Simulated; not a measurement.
# YSe under pressure: fit and missing row

YSe, Fm-3m, a = 5.689 Å. The structure is a COD entry; whether it is the stable form wasn't checked. The program: PBEsol, PAW, 420 eV, Γ-centred 12×12×12 mesh on 2 atoms, Gaussian smearing 0.10 eV; no spin polarisation. Cell and atoms are relaxed at each pressure, and no other structure is tried, so the rows at high pressure may lie past a change of phase.

| V (Å³/atom) | P (GPa) |
| --- | --- |
| ? | 40.01 |
| 19.595 | 19.99 |
| 20.962 | 10.00 |
| 21.867 | 5.00 |
| 22.520 | 2.00 |
| 23.015 | 0.01 |
| 23.583 | -2.00 |

Question: Take V0 = 23.015 Å³/atom, count pressures from its P0 = 0.01 GPa, fit the third-order Birch–Murnaghan form to the other rows, and predict the missing volume.

Answer: With the Eulerian strain f = ½[(V0/V)^(2/3) − 1] and y = (P − P0)/[3f(1 + 2f)^(5/2)], the form is the line y = B0 + 1.5 B0 (B0′ − 4) f. Rows (f, y): 0.05661, 90.0; 0.03214, 88.7; 0.01735, 88.0; 0.00730, 87.6; -0.00806, 86.6. Means f = 0.02107, y = 88.180; Σ(Δf)² = 0.002438, ΣΔfΔy = 0.1251; the slope is their ratio. y = 87.10 + 51.33 f GPa, so B0 = 87.1 GPa and B0′ = 4 + 2 × (51.33)/(3 × 87.10) = 4.39. P = 40.01 GPa is met at f = 0.09420 (y = 91.94), so V = V0 (1 + 2f)^(−3/2) = 17.765 Å³/atom. The run gave 17.736 Å³/atom, so the fit is 0.029 Å³/atom too high, 0.5 % of the span of the series, against an rms of 0.0008 Å³/atom on the fitted rows. The row lies outside the fitted range. A fourth-order term fitted to the same rows gives P = 40.30 GPa at this row's volume (the line 40.41, the run 40.01), which recovers part of the miss.

The cell has an odd number of electrons and ran without spin polarisation, so a magnetic or disproportionated state may lie lower. The mesh isn't the same in all rows (12×12×12, 14×14×14).

Cost: 7 of the runs behind this (inputs of 2 atoms) took 8.1 to 20 s of wall time each (median 9.1 s), on one thread of Arm Neoverse V1 (where recorded). Of these: PBEsol cell relaxation, 20 s. Launch command of the longest: `dft run input.yaml --threads 1 --pin off --max-ram 2560MiB --backend cpu --events-out ev --progress --plain --runs-dir out`. Some hosts were shared with other jobs. The program was a development build.
